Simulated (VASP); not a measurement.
Zr:

```xyz
1
Lattice="-1.8100 1.8100 1.8100 1.8100 -1.8100 1.8100 1.8100 1.8100 -1.8100" Properties=species:S:1:pos:R:3 pbc="T T T"
Zr    0.0000    0.0000    0.0000
```

This isn't the form of Zr at room conditions, which is hcp.

```yaml
Program: VASP 6.6.1
Task: relaxation of cell and atoms
Functional: PBE
Potentials_or_basis: VASP PAW PBE potentials, release 64 (Zr_sv)
Cutoff: 580 eV
k_mesh: 10 × 10 × 10
Occupations: fermi-dirac, width 0.05 eV
Spin: no spin polarisation
```

At the start: pressure -3.3 GPa; volume 23.72 Å³/atom.

Q: Where does the relaxation end?

A: Over 3 steps the energy falls by 10.6 meV/atom and the volume is 22.74 Å³/atom (-4.1 %); space group Im-3m (No. 229, to 0.05 Å).

The path:
```csv
step,energy change (eV),largest force (eV/Å),pressure (GPa),volume (Å³)
1,0.0000,0.0000,-3.34,23.72
2,-0.0049,0.0000,2.76,22.06
3,-0.0106,0.0000,-0.01,22.74
```

Final structure:
```
CELL_PARAMETERS angstrom
-1.78476 1.78476 1.78476
1.78476 -1.78476 1.78476
1.78476 1.78476 -1.78476
ATOMIC_POSITIONS crystal
Zr 0.00000 0.00000 0.00000
```

Run time: the PBE cell relaxation behind this needed 16 s of wall time on one MPI rank of Intel Xeon 6975P-C (Granite Rapids). Command: `mpirun -np 1 vasp_std > vasp.out`. The host was shared with other jobs, which can slow a run.
